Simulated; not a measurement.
# MoP (P-6m2), random displacements

All numbers below come from an electronic-structure code, DFT LDA, scalar-relativistic, plane waves, PAW. Cutoff 420 eV, Γ-centred 10×10×10 k-points, cold smearing of 0.02 eV. No spin polarisation. Energies are free energies at this smearing, counted from the undisturbed cell; pressure is positive in compression.

Zero of the scan (as given, not relaxed at this level, and it needn't be the usual structure):

```
CELL_PARAMETERS angstrom
-1.61150 -2.79120 -3.19100
1.61150 2.79120 -3.19100
4.83450 -2.79120 0.00000
ATOMIC_POSITIONS crystal
Mo 0.50000 0.50000 0.00000
Mo 0.25000 0.75000 0.50000
Mo 0.75000 0.25000 0.50000
Mo 0.00000 0.00000 0.00000
P 0.25000 0.25000 0.33333
P 0.00000 0.50000 0.83333
P 0.50000 0.00000 0.83333
P 0.75000 0.75000 0.33333
```

The atoms are displaced (Å, in the unstrained cell):

```tsv
atom	ux	uy	uz
Mo1	-0.016	-0.042	-0.006
Mo2	-0.001	-0.004	-0.003
Mo3	0.013	0.032	-0.026
Mo4	0.039	-0.003	-0.018
P5	0.073	-0.040	0.058
P6	-0.034	0.032	0.009
P7	-0.041	0.008	-0.013
P8	-0.033	0.017	-0.002
```

Strain (Voigt, engineering shear): (-0.0162, 0.0005, 0.0067, -0.0186, 0.0101, -0.0144).

Question: What are the energy change, the stress and the forces?

Answer: ΔE = 26.1 meV/atom; stress (xx, yy, zz, yz, xz, xy; compression positive) (-0.50, -5.93, -8.57, 3.17, -1.62, 1.39) GPa.
| atom | Fx (eV/Å) | Fy | Fz |
| --- | --- | --- | --- |
| Mo1 | 0.32 | 0.86 | 0.34 |
| Mo2 | -0.13 | 0.07 | 0.13 |
| Mo3 | -0.10 | -0.05 | 0.86 |
| Mo4 | -0.77 | 0.12 | 0.19 |
| P5 | -1.01 | 0.42 | -0.88 |
| P6 | 0.70 | -0.81 | -0.61 |
| P7 | 0.63 | -0.51 | 0.17 |
| P8 | 0.35 | -0.11 | -0.21 |

Cost: 1 run of about 1.5 core-minutes, on Intel Xeon 6975P-C (Granite Rapids) (shared hosts).